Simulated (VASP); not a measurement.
# TlBiS2 (R-3m) in VASP: reference runs

Aim: a first look at TlBiS2 with PBE, on the cell as given, and energy against volume gives the equilibrium volume and stiffness.

Program: VASP 6.6.1. These are calculated values, not measurements. Logs are shortened: lines on timing, memory, paths and dates and some standing lists are left out, and cuts for length are marked.

## 1. The structure

Symmetry: R-3m, No. 166, trigonal system. Conventional cell: a = 4.104 Å, b = 4.104 Å, c = 21.872 Å, α = 90.00°, β = 90.00°, γ = 120.00°. Around Bi (site symmetry -3m) lie 6 S at 2.83 Å. Around Tl (site symmetry -3m) lie 6 S at 3.16 Å. S (site symmetry 3m) is surrounded by 3 Bi at 2.83 Å and 3 Tl at 3.16 Å.

## 2. Single point, PBE

Contents of INCAR:

```
PREC = Accurate
ENCUT = 520
EDIFF = 1E-7
ISMEAR = -1
SIGMA = 0.05
LREAL = F
LASPH = T
NELM = 80
ALGO = Normal
ISIF = 2
LWAVE = F
LCHARG = F
GGA = PE
NBANDS = 28
```

Contents of KPOINTS:

```
regular mesh
0
Gamma
  8 8 8
```

Contents of POSCAR:

```
TlBiS2
1.0
    2.0520500000      1.1847516199      7.2906666667
   -2.0520500000      1.1847516199      7.2906666667
    0.0000000000     -2.3695032398      7.2906666667
Bi Tl S
1 1 2
Direct
    0.0000000000      0.0000000000      0.0000000000
    0.5000000000      0.5000000000      0.5000000000
    0.7376000000      0.7376000000      0.7376000000
    0.2624000000      0.2624000000      0.2624000000
```

Potentials or basis: VASP PAW PBE potentials, release 64 (Bi_d, Tl_d, S).

Launch:

```console
$ cat potpaw_PBE.64/Bi_d/POTCAR potpaw_PBE.64/Tl_d/POTCAR potpaw_PBE.64/S/POTCAR > POTCAR
$ mpirun -np 1 vasp_std > vasp.out
```

OUTCAR:

```text
PREC = Accurate
   ENCUT = 520
   EDIFF = 1E-7
   ISMEAR = -1
   LREAL = F
   LASPH = T
   NELM = 80
   ISIF = 2
   GGA = PE

 ion  position               nearest neighbor table
   1  0.000  0.000  0.000-   3 2.83   3 2.83   4 2.83   4 2.83   3 2.83   4 2.83
   2  0.500  0.500  0.500-   4 3.16   4 3.16   3 3.16   3 3.16   4 3.16   3 3.16
   3  0.738  0.738  0.738-   1 2.83   1 2.83   1 2.83   2 3.16   2 3.16   2 3.16
   4  0.262  0.262  0.262-   1 2.83   1 2.83   1 2.83   2 3.16   2 3.16   2 3.16

  LATTYP: Found a trigonal (rhomboedric) cell.
 ALAT       =     7.6660528336
 COS(alpha) =     0.8566946987

  Lattice vectors:

 A1 = (   2.0520500000,   1.1847516199,   7.2906666667)
 A2 = (  -2.0520500000,   1.1847516199,   7.2906666667)
 A3 = (   0.0000000000,  -2.3695032398,   7.2906666667)

Analysis of symmetry for initial positions (statically):
=====================================================================
 Subroutine PRICEL returns:
 Original cell was already a primitive cell.

 Routine SETGRP: Setting up the symmetry group for a
 trigonal (rhombohedral) supercell.

 Subroutine GETGRP returns: Found 12 space group operations
 (whereof 12 operations were pure point group operations)
 out of a pool of 12 trial point group operations.

The static configuration has the point symmetry D_3d.

Analysis of symmetry for dynamics (positions and initial velocities):
=====================================================================
 Subroutine PRICEL returns:
 Original cell was already a primitive cell.

 Routine SETGRP: Setting up the symmetry group for a
 trigonal (rhombohedral) supercell.

 Subroutine GETGRP returns: Found 12 space group operations
 (whereof 12 operations were pure point group operations)
 out of a pool of 12 trial point group operations.

The dynamic configuration has the point symmetry D_3d.

 Subroutine INISYM returns: Found 12 space group operations
 (whereof 12 operations are pure point group operations),
 and found     1 'primitive' translations

----------------------------------------------------------------------------------------

                                     Primitive cell

  volume of cell :     106.3491

  direct lattice vectors                    reciprocal lattice vectors
     2.052050000  1.184751620  7.290666667     0.243658780  0.140676462  0.045720556
    -2.052050000  1.184751620  7.290666667    -0.243658780  0.140676462  0.045720556
     0.000000000 -2.369503240  7.290666667     0.000000000 -0.281352925  0.045720556

  length of vectors
     7.666052834  7.666052834  7.666052834     0.285043571  0.285043571  0.285043571

  position of ions in fractional coordinates (direct lattice)
     0.000000000  0.000000000  0.000000000
     0.500000000  0.500000000  0.500000000
     0.737600000  0.737600000  0.737600000
     0.262400000  0.262400000  0.262400000

  ion indices of the primitive-cell ions
   primitive index   ion index
                 1           1
                 2           2
                 3           3
                 4           4

----------------------------------------------------------------------------------------

 KPOINTS: regular mesh

Automatic generation of k-mesh.
 Grid dimensions read from file:
 generate k-points for:    8    8    8

 Generating k-lattice:

  Cartesian coordinates                     Fractional coordinates (reciprocal lattice)
     0.030457348  0.017584558  0.005715069     0.125000000  0.000000000  0.000000000
    -0.030457348  0.017584558  0.005715069     0.000000000  0.125000000  0.000000000
     0.000000000 -0.035169116  0.005715069     0.000000000  0.000000000  0.125000000

  Length of vectors
     0.035630446  0.035630446  0.035630446

  Shift w.r.t. Gamma in fractional coordinates (k-lattice)
     0.000000000  0.000000000  0.000000000

 Subroutine IBZKPT returns following result:
 ===========================================

 Found     65 irreducible k-points:

 Following reciprocal coordinates:
            Coordinates               Weight
  0.000000  0.000000  0.000000      1.000000
  0.125000 -0.000000  0.000000      6.000000
  0.250000 -0.000000  0.000000      6.000000
  0.375000 -0.000000  0.000000      6.000000
  0.500000 -0.000000  0.000000      3.000000
  0.125000  0.125000  0.000000      6.000000
[... 16 lines left out ...]
  0.250000  0.125000  0.125000      6.000000
  0.375000  0.125000  0.125000      6.000000
 [... further k-points ...]
   k-points           NKPTS =     65   k-points in BZ     NKDIM =     65   number of bands    NBANDS=     28
   number of dos      NEDOS =    301   number of ions     NIONS =      4
   total plane-waves  NPLWV = 216000
   dimension x,y,z NGX =    60 NGY =   60 NGZ =   60
   dimension x,y,z NGXF=   120 NGYF=  120 NGZF=  120
   ions per type =               1   1   2
   NGX,Y,Z   is equivalent  to a cutoff of  13.01, 13.01, 13.01 a.u.
   NGXF,Y,Z  is equivalent  to a cutoff of  26.02, 26.02, 26.02 a.u.
 SYSTEM =  unknown system
   PREC   = accura    normal or accurate (medium, high low for compatibility)
   ISTART =      0    job   : 0-new  1-cont  2-samecut
   ICHARG =      2    charge: 1-file 2-atom 10-const
   ISPIN  =      1    spin polarized calculation?
   LNONCOLLINEAR =      F non collinear calculations
   LSORBIT =      F    spin-orbit coupling
   LASPH  =      T    aspherical Exc in radial PAW
   ENCUT  =  520.0 eV  38.22 Ry    6.18 a.u.  14.25 14.25 14.25*2*pi/ulx,y,z
   NELM   =     80;   NELMIN=  2; NELMDL= -5     # of ELM steps
   EDIFF  = 0.1E-06   stopping-criterion for ELM
   LREAL  =      F    real-space projection
   EDIFFG = 0.1E-05   stopping-criterion for IOM
   NSW    =      0    number of steps for IOM
   IBRION =     -1    ionic relax: 0-MD 1-quasi-New 2-CG
   NFREE  =      0    steps in history (QN), initial steepest desc. (CG)
   ISIF   =      2    stress and relaxation
   ISYM   =      2    0-nonsym 1-usesym 2-fastsym
   POTIM  = 0.5000    time-step for ionic-motion
   TEBEG  =    0.0;   TEEND  =   0.0 temperature during run
   PSTRESS=    0.0 pullay stress
   NELECT =      40.0000    total number of electrons
   NUPDOWN=      -1.0000    fix difference up-down
   EMIN   =  10.00;   EMAX   =-10.00  energy-range for DOS
   EFERMI =   0.00;   METHOD = LEGACY
   ISMEAR =    -1;   SIGMA  =   0.05  broadening in eV -4-tet -1-fermi 0-gaus
   EFERMI_NEDOS =   21; number of points for ismear=-14 and -15
   IALGO  =     38    algorithm
   IMIX   =      4    mixing-type and parameters
     AMIX     =   0.40;   BMIX     =  1.00
     AMIX_MAG =   1.60;   BMIX_MAG =  1.00
  volume/ion in A,a.u.               =      26.59       179.42
  Fermi-wavevector in a.u.,A,eV,Ry     =   1.181726  2.233139 19.000225  1.396477
  Thomas-Fermi vector in A             =   2.317994
   LORBIT       =      0    0 simple, 1 ext, 2 COOP (PROOUT), +10 PAW based schemes
   GGA     = PE    functional components
   LHFCALC =     F    Hartree Fock is set to
   AEXX    =    0.0000 exact exchange contribution
   IVDW    =     0    specifies the selected vdW correction
   LEPSILON=     F    determine dielectric tensor
   LRPA    =     F    only Hartree local field effects (RPA)
 non-spin polarized calculation
  energy-cutoff  :      520.00
  volume of cell :      106.35
 maximum number of plane-waves:      2904
 NGX is ok and might be reduce to    60
   NGX = 29   NGY = 29   NGZ = 29

 number of electron      39.9999997 magnetization

 Free energy of the ion-electron system (eV)
  ---------------------------------------------------
  ext. energy  EPLUGINS =         0.00000000
  ---------------------------------------------------
  free energy    TOTEN  =       -16.00733458 eV

  energy without entropy =      -16.00727083  energy(sigma->0) =      -16.00730270

 E-fermi :   5.5916     XC(G=0):  -9.5531

 val. band max:        5.4134705973   @ k =   0.0000   0.0000   0.0000
 cond. band min:       5.7699461186   @ k =   0.0000   0.0000   0.0000
 fundamental gap:      0.3564755213
 Fermi energy:         5.5916427655

 k-point     1 :       0.0000    0.0000    0.0000
  band No.  band energies     occupation
      1     -17.7179      2.00000
      2     -17.7038      2.00000
      3     -17.7038      2.00000
      4     -17.6954      2.00000
      5     -17.6954      2.00000
      6      -8.7830      2.00000
[... 20 lines left out ...]
     27      12.2204      0.00000
     28      12.4778      0.00000

 k-point     2 :       0.1250   -0.0000    0.0000
  band No.  band energies     occupation
      1     -17.7158      2.00000
      2     -17.7059      2.00000
      3     -17.7003      2.00000
      4     -17.6973      2.00000
      5     -17.6951      2.00000
      6      -8.6393      2.00000
[... 20 lines left out ...]
     27      11.7379      0.00000
     28      12.6308      0.00000

 k-point     3 :       0.2500   -0.0000    0.0000
  band No.  band energies     occupation
      1     -17.7174      2.00000
      2     -17.7082      2.00000
      3     -17.6989      2.00000
      4     -17.6982      2.00000
      5     -17.6871      2.00000
      6      -8.2257      2.00000
[... 20 lines left out ...]
     27      11.1665      0.00000
     28      13.1310      0.00000

 k-point     4 :       0.3750   -0.0000    0.0000
  band No.  band energies     occupation
      1     -17.7256      2.00000
      2     -17.7095      2.00000
      3     -17.7002      2.00000
      4     -17.6935      2.00000
      5     -17.6765      2.00000
      6      -7.6150      2.00000
[... 20 lines left out ...]
     27      10.9584      0.00000
     28      12.8340      0.00000

 k-point     5 :       0.5000   -0.0000    0.0000
  band No.  band energies     occupation
      1     -17.7293      2.00000
      2     -17.7104      2.00000
      3     -17.7008      2.00000
      4     -17.6908      2.00000
      5     -17.6720      2.00000
      6      -7.0574      2.00000
[... 20 lines left out ...]
     27      10.8809      0.00000
     28      12.5899      0.00000

 k-point     6 :       0.1250    0.1250    0.0000
  band No.  band energies     occupation
      1     -17.7158      2.00000
      2     -17.7059      2.00000
      3     -17.7003      2.00000
      4     -17.6974      2.00000
      5     -17.6951      2.00000
      6      -8.6363      2.00000
[... 463 lines left out ...]
      5     -17.6719      2.00000
      6      -7.0553      2.00000
[... 20 lines left out ...]
     27      11.4169      0.00000
     28      14.1691      0.00000

 k-point    22 :       0.1250    0.1250    0.1250
  band No.  band energies     occupation
      1     -17.7178      2.00000
      2     -17.7038      2.00000
      3     -17.7038      2.00000
      4     -17.6953      2.00000
      5     -17.6953      2.00000
      6      -8.7745      2.00000
[... 20 lines left out ...]
     27      12.4172      0.00000
     28      12.5807      0.00000

 k-point    23 :       0.2500    0.1250    0.1250
  band No.  band energies     occupation
      1     -17.7158      2.00000
      2     -17.7059      2.00000
      3     -17.7003      2.00000
      4     -17.6973      2.00000
      5     -17.6951      2.00000
      6      -8.6270      2.00000
[... 20 lines left out ...]
     27      11.5087      0.00000
     28      12.9130      0.00000

 k-point    24 :       0.3750    0.1250    0.1250
  band No.  band energies     occupation
      1     -17.7174      2.00000
      2     -17.7082      2.00000
      3     -17.6989      2.00000
      4     -17.6982      2.00000
      5     -17.6871      2.00000
      6      -8.2163      2.00000
[... 20 lines left out ...]
     27      10.9572      0.00000
     28      13.6036      0.00000

 [... further k-points ...]

------------------------ aborting loop because EDIFF is reached ----------------------------------------

  FORCE on cell =-STRESS in cart. coord.  units (eV):
  Direction    XX          YY          ZZ          XY          YZ          ZX
  --------------------------------------------------------------------------------------
  -------------------------------------------------------------------------------------
  Total        1.4687751      1.4687751      1.5742674      0.0000000     -0.0000000     -0.0000000
  in kB       22.1274895     22.1274895     23.7167587      0.0000000     -0.0000000     -0.0000000
  external PRESSURE =      22.6572459 kB  Pullay stress =       0.0000000 kB

 VOLUME and BASIS-vectors are now :
 -----------------------------------------------------------------------------
  energy-cutoff  :      520.00
  volume of cell :      106.35
      direct lattice vectors                 reciprocal lattice vectors
     2.052050000  1.184751620  7.290666667     0.243658780  0.140676462  0.045720556
    -2.052050000  1.184751620  7.290666667    -0.243658780  0.140676462  0.045720556
     0.000000000 -2.369503240  7.290666667     0.000000000 -0.281352925  0.045720556

 POSITION                                       TOTAL-FORCE (eV/Angst)
 -----------------------------------------------------------------------------------
      0.00000      0.00000      0.00000         0.000000     -0.000000      0.000000
      0.00000      0.00000     10.93600        -0.000000      0.000000      0.000000
      0.00000      0.00000     16.13279        -0.000000     -0.000000      0.115397
      0.00000      0.00000      5.73921        -0.000000     -0.000000     -0.115397
 -----------------------------------------------------------------------------------
    total drift:                                0.000000     -0.000000     -0.000000

  FREE ENERGIE OF THE ION-ELECTRON SYSTEM (eV)
  ---------------------------------------------------
  free  energy   TOTEN  =       -16.0073345788 eV

  energy  without entropy=      -16.0072708291  energy(sigma->0) =      -16.00730270
```

Wall time 8.9 min (1 thread of Intel Xeon Platinum 8488C (Sapphire Rapids), shared host); peak memory 0.59 GiB.

Results:

```
Free energy            : -16.0073 eV
Pressure               : 2.3 GPa
Largest force          : 0.115 eV/Å
Band gap on the k mesh : 0.36 eV, direct
```

Forces on the atoms (eV/Å):
```
Bi   0.000  0.000  0.000
Tl   0.000  0.000  0.000
S    0.000  0.000  0.115
S    0.000  0.000 -0.115
```

Stress tensor (GPa, compression positive):
```
2.21 0.00 0.00
0.00 2.21 0.00
0.00 0.00 2.37
```

Caveat: spin-orbit coupling is left out, which as a rule narrows the gap of such compounds by several tenths of an eV. A k mesh can miss the band edges.

## 3. Equation of state, PBE, 24.99 Å³/atom (volume scaled by 0.94)

Contents of INCAR:

```
  ALGO = Normal
  EDIFF = 1E-7
  ENCUT = 520
  GGA = PE
  ISIF = 2
  ISMEAR = -1
  LASPH = T
  LCHARG = F
  LREAL = F
  LWAVE = F
  NBANDS = 28
  NELM = 100
  PREC = Accurate
  SIGMA = 0.05
```

Contents of KPOINTS:

```
k-points
0
Gamma
  8 8 8
```

Contents of POSCAR:

```
TlBiS2
1.0
    2.0101596744      1.1605662291      7.1418357900
   -2.0101596744      1.1605662291      7.1418357900
    0.0000000000     -2.3211324583      7.1418357900
Bi Tl S
1 1 2
Direct
    0.0000000000      0.0000000000      0.0000000000
    0.5000000000      0.5000000000      0.5000000000
    0.7376000000      0.7376000000      0.7376000000
    0.2624000000      0.2624000000      0.2624000000
```

Potentials or basis: VASP PAW PBE potentials, release 64 (Bi_d, Tl_d, S).

Launch:

```console
$ cat potpaw_PBE.64/Bi_d/POTCAR potpaw_PBE.64/Tl_d/POTCAR potpaw_PBE.64/S/POTCAR > POTCAR
$ mpirun -np 1 vasp_std > vasp.out
```

Wall time 6.6 min (1 thread of Intel Xeon Platinum 8488C (Sapphire Rapids), shared host); peak memory 0.53 GiB.

It converged, with:

| Item | Value |
| --- | --- |
| Free energy | -15.8341 eV |
| Pressure | 6.5 GPa |
| Largest force | 0.437 eV/Å |
| Band gap on the k mesh | 0.21 eV, direct |

Caveat: spin-orbit coupling is left out, which as a rule narrows the gap of such compounds by several tenths of an eV.

## 4. Equation of state, PBE, 25.52 Å³/atom (volume scaled by 0.96)

Contents of INCAR:

```
PREC = Accurate
ENCUT = 520
EDIFF = 1E-7
ISMEAR = -1
SIGMA = 0.05
LREAL = F
LASPH = T
NELM = 60
ALGO = Normal
ISIF = 2
LWAVE = F
LCHARG = F
GGA = PE
NBANDS = 28
```

Contents of KPOINTS:

```
regular mesh
0
Gamma
  8 8 8
```

Contents of POSCAR:

```
TlBiS2
1.0
    2.0243161949      1.1687395000      7.1921320653
   -2.0243161949      1.1687395000      7.1921320653
    0.0000000000     -2.3374790001      7.1921320653
Bi Tl S
1 1 2
Direct
    0.0000000000      0.0000000000      0.0000000000
    0.5000000000      0.5000000000      0.5000000000
    0.7376000000      0.7376000000      0.7376000000
    0.2624000000      0.2624000000      0.2624000000
```

Launch:

```console
$ cat potpaw_PBE.64/Bi_d/POTCAR potpaw_PBE.64/Tl_d/POTCAR potpaw_PBE.64/S/POTCAR > POTCAR
$ mpirun -np 1 vasp_std > vasp.out
```

Run time: 8.2 min. Hardware: 1 thread of Intel Xeon Platinum 8488C (Sapphire Rapids), shared host; peak memory 0.53 GiB.

The run converged. Its results:

| Quantity | Value |
| --- | --- |
| Free energy | -15.9110 eV |
| Pressure | 4.9 GPa |
| Largest force | 0.322 eV/Å |
| Band gap on the k mesh | 0.26 eV, direct |

Caveat: spin-orbit coupling is left out, which as a rule narrows the gap of such compounds by several tenths of an eV.

## 5. Equation of state, PBE, 26.06 Å³/atom (volume scaled by 0.98)

Contents of INCAR:

```
  PREC = Accurate
  ENCUT = 520
  EDIFF = 1E-7
  ISMEAR = -1
  SIGMA = 0.05
  LREAL = False
  LASPH = True
  NELM = 60
  ALGO = Normal
  ISIF = 2
  LWAVE = False
  LCHARG = False
  GGA = PE
  NBANDS = 28
```

KPOINTS is that of step 4.

Contents of POSCAR:

```
TlBiS2
1.0
    2.0382774374      1.1768000272      7.2417345436
   -2.0382774374      1.1768000272      7.2417345436
    0.0000000000     -2.3536000543      7.2417345436
Bi Tl S
1 1 2
Direct
    0.0000000000      0.0000000000      0.0000000000
    0.5000000000      0.5000000000      0.5000000000
    0.7376000000      0.7376000000      0.7376000000
    0.2624000000      0.2624000000      0.2624000000
```

Launch:

```console
$ cat potpaw_PBE.64/Bi_d/POTCAR potpaw_PBE.64/Tl_d/POTCAR potpaw_PBE.64/S/POTCAR > POTCAR
$ mpirun -np 1 vasp_std > vasp.out
```

Wall time 10 min (1 thread of Intel Xeon Platinum 8488C (Sapphire Rapids), shared host); peak memory 0.59 GiB.

It converged, with:

```
Free energy            : -15.9681 eV
Pressure               : 3.5 GPa
Largest force          : 0.215 eV/Å
Band gap on the k mesh : 0.31 eV, direct
```

Caveat: spin-orbit coupling is left out, which as a rule narrows the gap of such compounds by several tenths of an eV.

## 6. Equation of state, PBE, 27.12 Å³/atom (volume scaled by 1.02)

Contents of INCAR:

```
PREC = Accurate ; ENCUT = 520
EDIFF = 1E-7 ; ISMEAR = -1
SIGMA = 0.05 ; LREAL = False
LASPH = True ; NELM = 100
ALGO = Normal ; ISIF = 2
LWAVE = False ; LCHARG = False
GGA = PE ; NBANDS = 28
```

KPOINTS is that of step 5.

Contents of POSCAR:

```
TlBiS2
1.0
    2.0656401312      1.1925978858      7.3389506345
   -2.0656401312      1.1925978858      7.3389506345
    0.0000000000     -2.3851957716      7.3389506345
Bi Tl S
1 1 2
Direct
    0.0000000000      0.0000000000      0.0000000000
    0.5000000000      0.5000000000      0.5000000000
    0.7376000000      0.7376000000      0.7376000000
    0.2624000000      0.2624000000      0.2624000000
```

Potentials or basis: VASP PAW PBE potentials, release 64 (Bi_d, Tl_d, S).

Launch:

```console
$ cat potpaw_PBE.64/Bi_d/POTCAR potpaw_PBE.64/Tl_d/POTCAR potpaw_PBE.64/S/POTCAR > POTCAR
$ mpirun -np 1 vasp_std > vasp.out
```

It took 11 min on 1 thread of Intel Xeon Platinum 8488C (Sapphire Rapids), shared host; peak memory 0.59 GiB.

It converged, with:

- Free energy: -16.0306 eV
- Pressure: 1.1 GPa
- Largest force: 0.023 eV/Å
- Band gap on the k mesh: 0.40 eV, direct

Caveat: spin-orbit coupling is left out, which as a rule narrows the gap of such compounds by several tenths of an eV.

## 7. Equation of state, PBE

This step only gathers the single runs of the series.

What came out:

| Quantity | Value |
| --- | --- |
| Equilibrium volume | 27.73 Å³/atom (rough: see the caveat) |
| Bulk modulus at fixed shape and positions | 50 GPa (rough) |

Energy against volume, from the lowest point:
```csv
volume (Å³/atom),energy (meV/atom)
24.992,49.13
25.524,29.90
26.056,15.62
26.587,5.81
27.119,0.00
```

Caveat: the minimum lies near or beyond the end of the volumes run; the cell was scaled at fixed shape and fractional positions, which overstates the stiffness of a crystal with free parameters, most of all of layers and chains; spin-orbit coupling is left out, which moves the levels of the heavy elements.
